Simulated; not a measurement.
# TiNi (Pm-3m): settings compared

The runs below take TiNi through relaxation of cell and atoms, single point, with PBEsol+D3(BJ), PBE.

Program: an electronic-structure code. These are calculated values, not measurements. Logs are shortened: lines on timing, memory, paths and dates and some standing lists are left out, and cuts for length are marked.

## (1) Starting point

The structure is cubic, space group Pm-3m (No. 221). Conventional cell: a = 2.988 Å, b = 2.988 Å, c = 2.988 Å, α = 90.00°, β = 90.00°, γ = 90.00°. Ni (site symmetry m-3m) has 8 Ti at 2.59 Å as nearest neighbours. Ti (site symmetry m-3m) is surrounded by 8 Ni at 2.59 Å.

The cell comes from a database or a generator and needn't be the stable form of this composition.

## (2) Relaxation of cell and atoms, PBEsol+D3(BJ), collinear spin, ferromagnetic start

input.yaml reads:

```yaml
crystal:
  lattice:
    - [2.98806613, 0.0, 0.0]
    - [0.0, 2.98806613, 0.0]
    - [0.0, 0.0, 2.98806613]
  atoms:
    - { symbol: Ni, position: [0.0, 0.0, 0.0], spin: 1.0 }
    - { symbol: Ti, position: [0.5, 0.5, 0.5], spin: 1.0 }
kpoints:
  mp_grid: { grid: [9, 9, 9] }
scf:
  occupations: { method: fermi_dirac, width: 0.05 }
hamiltonian:
  xc: pbesol
  dispersion: d3bj
  pseudopotentials: { kind: all_electron, lapw: { basis_error: 0.001 } }
magnetization:
  spin_polarized: true
output:
  forces: true
  stress: true
relax:
  f_tol: 0.01
  max_steps: 60
  cell: {}
```

Potentials or basis: all-electron LAPW, scalar-relativistic.

On the command line:

```console
$ dft run input.yaml --threads 2 --pin off --max-ram 6144MiB --backend cpu --events-out ev --progress --plain --runs-dir out
```

What it wrote:

```text
Warning: RAYON_NUM_THREADS=2 ignored (pool sized by the plan → 2); use --threads N
The last accepted step is kept in <dir> (removed where the run ends without a failure and the disk answers)
LAPW: plane waves up to 8.834 Å⁻¹, error target 1.0e-3 eV per atom; small_component_spin mean_spin; Ti in spheres of 1.243 Å, 18 of its electrons in bands, Dirac shells []; Ni in spheres of 1.267 Å, 18 of its electrons in bands, Dirac shells [] (how accurate: hamiltonian.pseudopotentials.lapw.basis_error, Limitations)
Engine: dft, aarch64-unknown-linux-gnu
Pseudopotentials: kind: all_electron
Pseudopotential: Ni, LAPW, valence charge 18, lapw/all_electron/scalar/gaussian/Ni, Koelling and Harmon's equation, gaussian nucleus
Pseudopotential: Ti, LAPW, valence charge 18, lapw/all_electron/scalar/gaussian/Ti, Koelling and Harmon's equation, gaussian nucleus
Functional definition: PBEsol
  exchange = pbesol_x
  correlation = pbesol_c
Crystal: 2 atoms, lattice volume = 26.679 Å³
Basis set: ecut = 297.32267281680856 eV, 305 PW (Γ), exchange–correlation at level 2
Bands: 23, of which v1, the nominal top of the filled ones, is band 18 counted from 1 (17 counted from 0)
Symmetry: 48 space group operations
Space group: Pm-3m (ITA 221), of the structure as read, at distance tolerance 3.0e-5 Å
Magnetic group: BNS 221.92 (UNI 1594), of the structure as read, at distance tolerance 3.0e-5 Å
k-points: 35 of 729
Non-local potential: Ni, projectors of the file, none
Non-local potential: Ti, projectors of the file, none
Initial density: superposition of atomic densities (chi_scale 0.1, normalization cell)
Starting moments: Σ|m| = 2 μB on 2 of 2 sites
Initial wavefunctions: plane waves of lowest kinetic energy (no species holds an atomic orbital)
Functional: x = pbesol(κ = 0.804, μ = 0.12345679012345678), c = pbesol(β = 0.046)
iter 1 solved again at ethr=1.98e-3 eV; its pass at ethr=1.00e-1 eV (dr2=7.14e-1 eV) is discarded
SCF iter   1: F=—  HF=-64557.152010 eV  |F-HF|=—  |Δ(HF+E_count)|=         —  Δρ=2.89e-2 (↑2.89e-2 ↓2.77e-2)  dr2=7.14e-1  dr2_m=9.89e-2  M=1.108 μB ∫|m|=1.109 μB  β_m=0.30  ethr=1.98e-3  ⟨swp⟩=2.0  Hψ=10513  notcnv=0
Mixer restart at iter 1: flushing history
preconditioner: auto → none  [metal: Δε(μ)=0.027 eV  Ē_g=13.894 eV  σ=0.050 eV  W_gap=0.13  n_scr=6 (ndim 8)  ℏωp=32.2 eV  f_vac=0.000  D(μ)=3.35/eV (n_scr^D=56)  sad-step TF]
SCF iter   2: F=—  HF=-64557.255996 eV  |F-HF|=—  |Δ(HF+E_count)|=   1.04e-1  Δρ=1.81e-2 (↑1.81e-2 ↓1.76e-2)  dr2=1.82e-1  dr2_m=5.26e-2  M=1.080 μB ∫|m|=1.082 μB  β_m=0.47  ethr=1.98e-3  ⟨swp⟩=2.0  Hψ=4830  notcnv=0
SCF iter   3: F=—  HF=-64557.570975 eV  |F-HF|=—  |Δ(HF+E_count)|=         —  Δρ=2.14e-2 (↑1.88e-2 ↓2.14e-2)  dr2=2.42e-1  dr2_m=6.94e-2  M=0.541 μB ∫|m|=0.542 μB  β_m=0.47  ethr=5.05e-4  ⟨swp⟩=2.0  Hψ=5039  notcnv=0
Mixer restart at iter 3: flushing history
SCF iter   4: F=—  HF=-64557.587985 eV  |F-HF|=—  |Δ(HF+E_count)|=   1.70e-2  Δρ=1.75e-2 (↑1.75e-2 ↓1.35e-2)  dr2=2.20e-1  dr2_m=2.60e-2  M=0.468 μB ∫|m|=0.470 μB  β_m=0.43  ethr=5.05e-4  ⟨swp⟩=3.0  Hψ=5165  notcnv=0
SCF iter   5: F=—  HF=-64557.554738 eV  |F-HF|=—  |Δ(HF+E_count)|=   3.32e-2  Δρ=1.30e-2 (↑1.10e-2 ↓1.30e-2)  dr2=1.26e-1  dr2_m=1.86e-2  M=0.423 μB ∫|m|=0.424 μB  β_m=0.43  ethr=5.05e-4  ⟨swp⟩=2.9  Hψ=5039  notcnv=0
SCF iter   6: F=—  HF=-64557.511879 eV  |F-HF|=—  |Δ(HF+E_count)|=   4.29e-2  Δρ=5.83e-3 (↑5.63e-3 ↓5.83e-3)  dr2=2.31e-2  dr2_m=5.04e-3  M=0.305 μB ∫|m|=0.305 μB  β_m=0.47  ethr=3.50e-4  ⟨swp⟩=2.0  Hψ=4702  notcnv=0
iter 7 solved again at ethr=1.79e-6 eV; its pass at ethr=6.40e-5 eV (dr2=6.43e-4 eV) is discarded
SCF iter   7: F=—  HF=-64557.507096 eV  |F-HF|=—  |Δ(HF+E_count)|=         —  Δρ=2.10e-3 (↑1.94e-3 ↓2.10e-3)  dr2=6.41e-4  dr2_m=8.92e-4  M=0.199 μB ∫|m|=0.199 μB  β_m=0.63  ethr=1.79e-6  ⟨swp⟩=2.0  Hψ=8032  notcnv=0
the basis was enlarged: its passes take 364.2 KiB over the memory plan, 2 of 2 planned eigensolver slots
SCF iter   8: F=—  HF=-64557.507522 eV  |F-HF|=—  |Δ(HF+E_count)|=   4.26e-4  Δρ=5.10e-4 (↑5.10e-4 ↓4.66e-4)  dr2=5.88e-5  dr2_m=4.83e-5  M=0.075 μB ∫|m|=0.076 μB  β_m=0.78  ethr=1.78e-6  ⟨swp⟩=3.0  Hψ=4955  notcnv=0
SCF iter   9: F=—  HF=-64557.507648 eV  |F-HF|=—  |Δ(HF+E_count)|=   1.26e-4  Δρ=1.68e-4 (↑1.68e-4 ↓1.59e-4)  dr2=5.27e-7  dr2_m=6.32e-6  M=0.024 μB ∫|m|=0.024 μB  β_m=0.89  ethr=1.63e-7  ⟨swp⟩=3.0  Hψ=5087  notcnv=0
SCF iter  10: F=—  HF=-64557.507669 eV  |F-HF|=—  |Δ(HF+E_count)|=   2.08e-5  Δρ=3.87e-5 (↑2.14e-5 ↓3.87e-5)  dr2=3.51e-7  dr2_m=1.55e-7  M=0.001 μB ∫|m|=0.001 μB  β_m=0.94  ethr=1.46e-9  ⟨swp⟩=3.1  Hψ=5507  notcnv=0
SCF iter  11: F=—  HF=-64557.507669 eV  |F-HF|=—  |Δ(HF+E_count)|=   4.29e-7  Δρ=2.16e-5 (↑1.74e-5 ↓2.16e-5)  dr2=1.04e-7  dr2_m=7.96e-8  M=-0.002 μB ∫|m|=0.002 μB  β_m=0.94  ethr=9.75e-10  ⟨swp⟩=3.0  Hψ=5125  notcnv=0
[... 30 lines left out ...]
preconditioner: auto → none  [metal: Δε(μ)=0.035 eV  Ē_g=5.098 eV  σ=0.050 eV  W_gap=0.17  n_scr=0 (ndim 8)  ℏωp=27.7 eV  f_vac=0.000  D(μ)=3.45/eV (n_scr^D=56)]
SCF iter   2: F=—  HF=-64557.553227 eV  |F-HF|=—  |Δ(HF+E_count)|=   1.54e-7  Δρ=4.54e-6 (↑4.54e-6 ↓4.54e-6)  dr2=3.33e-8  dr2_m=9.04e-16  M=0.000 μB ∫|m|=0.000 μB  β_m=0.31  ethr=1.20e-10  ⟨swp⟩=3.0  Hψ=5260  notcnv=0
iter 3 solved again at ethr=1.00e-12 eV; its pass at ethr=9.26e-11 eV (dr2=1.49e-10 eV) is discarded
SCF iter   3: F=—  HF=-64557.553227 eV  |F-HF|=—  |Δ(HF+E_count)|=   9.74e-8  Δρ=5.71e-7 (↑5.71e-7 ↓5.71e-7)  dr2=1.49e-10  dr2_m=9.48e-16  M=0.000 μB ∫|m|=0.000 μB  β_m=0.38  ethr=4.39e-12 (applied; sched 1.00e-12)  ⟨swp⟩=2.0  Hψ=8329  notcnv=0
SCF iter   4: F=—  HF=-64557.553227 eV  |F-HF|=—  |Δ(HF+E_count)|=   2.06e-8  Δρ=4.41e-7 (↑4.41e-7 ↓4.40e-7)  dr2=1.67e-10  dr2_m=6.29e-16  M=0.000 μB ∫|m|=0.000 μB  β_m=0.69  ethr=7.09e-12 (applied; sched 1.00e-12)  ⟨swp⟩=3.0  Hψ=5236  notcnv=0
SCF iter   5: F=-64557.553227 eV  HF=-64557.553227 eV  |F-HF|=2.23e-8  |Δ(HF+E_count)|=   2.65e-8  Δρ=1.70e-6 (↑1.70e-6 ↓1.70e-6)  dr2=3.79e-9  dr2_m=7.16e-17  M=0.000 μB ∫|m|=0.000 μB  ethr=7.09e-12 (applied; sched 1.00e-12)  ⟨swp⟩=3.0  Hψ=5223  notcnv=0
the starting moments were not kept: the SCF closed with an absolute magnetisation of 9.5e-8 μB, where they sum to 2 μB in size (2 sites). That is at most 0.1 of that sum. Measured as dr2_m measures the in/out step, that magnetisation stands 1.0e-15 eV from none, at or under the dr2_threshold of 1.0e-7 eV: it is no larger than a step whose dr2_m would equal this threshold.
SCF 3 converged in 5 iterations: F = -64557.553227 eV  dr2 = 3.79e-9
relax step   3: F+E_penalty+E_count = -64557.55322693 eV  Δ(F+E_penalty+E_count) = -3.134e-6 eV  max|allowed force component| = 5.259e-31 eV/Å  Δτ_max = 0.0000 Å  P = +0.008 GPa  Ω = 25.217 Å³  (5 SCF iters, accepted)
iter 1 solved again at ethr=1.00e-12 eV; its pass at ethr=1.00e-1 eV (dr2=5.55e-11 eV) is discarded
SCF iter   1: F=—  HF=-64557.553227 eV  |F-HF|=—  |Δ(HF+E_count)|=         —  Δρ=3.04e-7 (↑3.04e-7 ↓3.03e-7)  dr2=5.55e-11  dr2_m=1.48e-16  M=0.000 μB ∫|m|=0.000 μB  β_m=0.65  ethr=5.32e-12 (applied; sched 1.00e-12)  ⟨swp⟩=3.0  Hψ=7658  notcnv=0
SCF iter   2: F=—  HF=-64557.553227 eV  |F-HF|=—  |Δ(HF+E_count)|=   4.63e-9  Δρ=1.07e-7 (↑1.07e-7 ↓1.07e-7)  dr2=1.10e-11  dr2_m=9.71e-17  M=0.000 μB ∫|m|=0.000 μB  β_m=0.40  ethr=6.35e-12 (applied; sched 1.00e-12)  ⟨swp⟩=2.0  Hψ=4732  notcnv=0
SCF iter   3: F=-64557.553227 eV  HF=-64557.553227 eV  |F-HF|=6.56e-9  |Δ(HF+E_count)|=   1.27e-9  Δρ=9.73e-7 (↑9.73e-7 ↓9.73e-7)  dr2=1.31e-9  dr2_m=4.14e-17  M=0.000 μB ∫|m|=0.000 μB  ethr=6.35e-12 (applied; sched 1.00e-12)  ⟨swp⟩=2.0  Hψ=4732  notcnv=0
the starting moments were not kept: the SCF closed with an absolute magnetisation of 7.2e-8 μB, where they sum to 2 μB in size (2 sites). That is at most 0.1 of that sum. Measured as dr2_m measures the in/out step, that magnetisation stands 5.9e-16 eV from none, at or under the dr2_threshold of 1.0e-7 eV: it is no larger than a step whose dr2_m would equal this threshold.
SCF 4 converged in 3 iterations: F = -64557.553227 eV  dr2 = 1.31e-9
relax step   4: F+E_penalty+E_count = -64557.55322690 eV  Δ(F+E_penalty+E_count) = +2.324e-8 eV  max|allowed force component| = 1.841e-30 eV/Å  Δτ_max = 0.0000 Å  P = +0.009 GPa  Ω = 25.217 Å³  stress off target by 8.50e-3 GPa  SCF on the basis re-selected at this cell (its energy is not comparable with the rows above)  (3 SCF iters)
basis re-selected at this cell: Δ(F+E_penalty+E_count) = +2.324e-8 eV, ΔP = +0.000 GPa vs the last step (what re-selecting the basis moved, after the strain that the cell walked since its last selection, with what the two solves' SCF thresholds leave and, on support functions, any second-order correction that the steps lacked; it is no measure of the basis error at this ecutwfc). This SCF's stress stands 8.50e-3 GPa from its target on what of the cell is left free (relax.cell.stress_tol is 5.00e-2 GPa) and its largest allowed force component is 1.84e-30 eV/Å (relax.f_tol is 1.00e-2 eV/Å): within both
SCF converged after 3 iterations
Magnetization: 0.0000 μB (18.0000 up, 18.0000 down)
Absolute magnetization: 0.0000 μB (∫|ρ↑−ρ↓|)
Spin contamination: 0.0000 ħ² per cell (⟨S²⟩ above its minimum at these occupations)
Per-site moments (μB) at R_I (Å): [(2.929576758958774e-8, 1.2435118846739985), (3.3602555404854684e-8, 1.2198648670162908)]
Free energy (F): -64557.553227 eV
Harris-Foulkes:  -64557.553227 eV  (|F-HF|=6.56e-9)
Internal energy: -64557.525789 eV  (E = F + TS)
E sigma→0 (E₀):  -64557.539508 eV
Entropy (-TS):   -0.027438 eV (-13.719 meV/atom)
Fermi energy:    17.841761 eV
--- Per-component energies (eV) ---
  E_band       = -2927.979427
  E_kinetic    = 65438.369594
  E_xc         = -2818.226002
  E_electrostatic = -127176.530248  (all electrons and nuclei)
  E_disp       = -1.139134  (pairwise vdW)
  E_smearing   = -0.027438  (= −TS)
  E_closure    = 0.000000  (closes the sum)
  E_atoms      = -64540.700442  (free atoms, spherical and without spin; not in F)
  Σ components = -64557.553227   (vs F -64557.553227, Δ=0.00e0)
  Basis errors (estimates in eV, not in F): energy 2.2e-4 per atom: plane waves 2.0e-4 (1.1e-4 summed), levels above the bands 3.5e-32, relativity 1.3e-8, radial functions 2.1e-5, core shells 2.6e-7; eigenvalues (radial functions only) 8.3e-7; not estimated: angular momenta, meshes, grids; target (lapw.basis_error) 1.0e-3; muffin-tin radii Ti 1.220 Å, Ni 1.244 Å
--- Forces (eV/Å), atoms counted from 1 ---
  atom   1  Ni     0.00000000    -0.00000000    -0.00000000
  atom   2  Ti    -0.00000000     0.00000000    -0.00000000
  max |Σ_I F_I| component: 2.50e-30 eV/Å
--- Stress (GPa, compression-positive) ---
        0.008501       0.000000      -0.000000
        0.000000       0.008501      -0.000000
       -0.000000      -0.000000       0.008501
  P = ⅓ Tr σ = 0.0085 GPa (0.085 kbar)
--- Relaxed structure (3 steps of the walk, 3 accepted, 1 SCFs on fresh bases) ---
  F+E_penalty+E_count = -64557.55322690 eV   max|allowed force component| = 1.841e-30 eV/Å   (the final SCF, on the basis selected at the relaxed cell)
  cell:  # Å, volume = 25.2165 Å³
    - [2.9324355709211374, -2.7284007545485843e-34, 0.0]
    - [6.2592723192585165e-34, 2.9324355709211374, 0.0]
    - [-1.2839532962581572e-34, 0.0, 2.9324355709211374]
  atoms:
    - { symbol: Ni, position: [-1.6919190821310576e-34, -7.38536107279425e-36, -8.056757533957348e-36] }
    - { symbol: Ti, position: [0.5, 0.5, 0.5] }
```

It took 34 s on 2 threads of Arm Neoverse V1, shared host; peak memory 0.44 GiB.

Results:

| Item | Value |
| --- | --- |
| Free energy | -64557.5532 eV |
| Relaxed volume | 12.61 Å³/atom |
| Relaxed cell | a = 2.932 Å, b = 2.932 Å, c = 2.932 Å, α = 90.00°, β = 90.00°, γ = 90.00° |
| Space group after relaxing (to 0.05 Å) | Pm-3m (No. 221) |
| Energy gained by relaxing | 22.8 meV/atom |
| Ionic steps | 4 |
| Pressure after relaxing | 0.0 GPa |
| Net moment | 0.00 μB per cell |
| Absolute moment | 0.00 μB per cell |

Step by step:
| step | energy change (eV) | largest force (eV/Å) | volume (Å³) |
| --- | --- | --- | --- |
| 1 | 0.0000 | 0.0000 | 26.68 |
| 2 | -0.0456 | 0.0000 | 25.23 |
| 3 | -0.0456 | 0.0000 | 25.22 |
| 4 | -0.0456 | 0.0000 | 25.22 |

Final structure:
```
Ni Ti
1.0
     2.93244    0.00000    0.00000
     0.00000    2.93244    0.00000
     0.00000    0.00000    2.93244
Ni Ti
1 1
Direct
  0.00000 0.00000 0.00000
  0.50000 0.50000 0.50000
```

Caveat: the starting moments weren't kept.

## (3) Single point, PBE, collinear spin, ferromagnetic start

input.yaml: that of step 2 with these lines changed.

```diff
@@ -11,6 +11,5 @@
 scf:
-  occupations: { method: fermi_dirac, width: 0.05 }
+  occupations: { method: gaussian, width: 0.02 }
 hamiltonian:
-  xc: pbesol
-  dispersion: d3bj
+  xc: pbe
   pseudopotentials: { kind: all_electron, lapw: { basis_error: 0.001 } }
@@ -21,5 +20,2 @@
   stress: true
-relax:
-  f_tol: 0.01
-  max_steps: 60
-  cell: {}
+  eigenvalues: true
```

Potentials or basis: all-electron LAPW, scalar-relativistic.

On the command line:

```console
$ dft run input.yaml --threads 2 --pin off --max-ram 6144MiB --backend cpu --events-out ev --progress --plain --runs-dir out
```

Run time: 8.9 s. Hardware: 2 threads of Arm Neoverse V2, shared host; peak memory 0.42 GiB.

It converged, with:

```yaml
Free_energy: -64616.8932 eV
Pressure: 3.8 GPa
Band_gap_on_the_k_mesh: none (metal or under the smearing width)
Net_moment: 0.35 μB per cell
Absolute_moment: 0.35 μB per cell
Site_moments: Ni +0.16; Ti +0.16 μB
```

Levels at points of the mesh, in eV from the Fermi level:
Spin up:
```tsv
k point	band 13	band 14	band 15	band 16	band 17	band 18
(0.00, 0.00, 0.00)	-2.05	-2.05	0.36	0.36	2.53	2.53
```
Spin down:
| k point | band 12 | band 13 | band 14 | band 15 | band 16 | band 17 |
| --- | --- | --- | --- | --- | --- | --- |
| (0.00, 0.00, 0.00) | -1.96 | -1.96 | -1.96 | 0.55 | 0.55 | 2.67 |
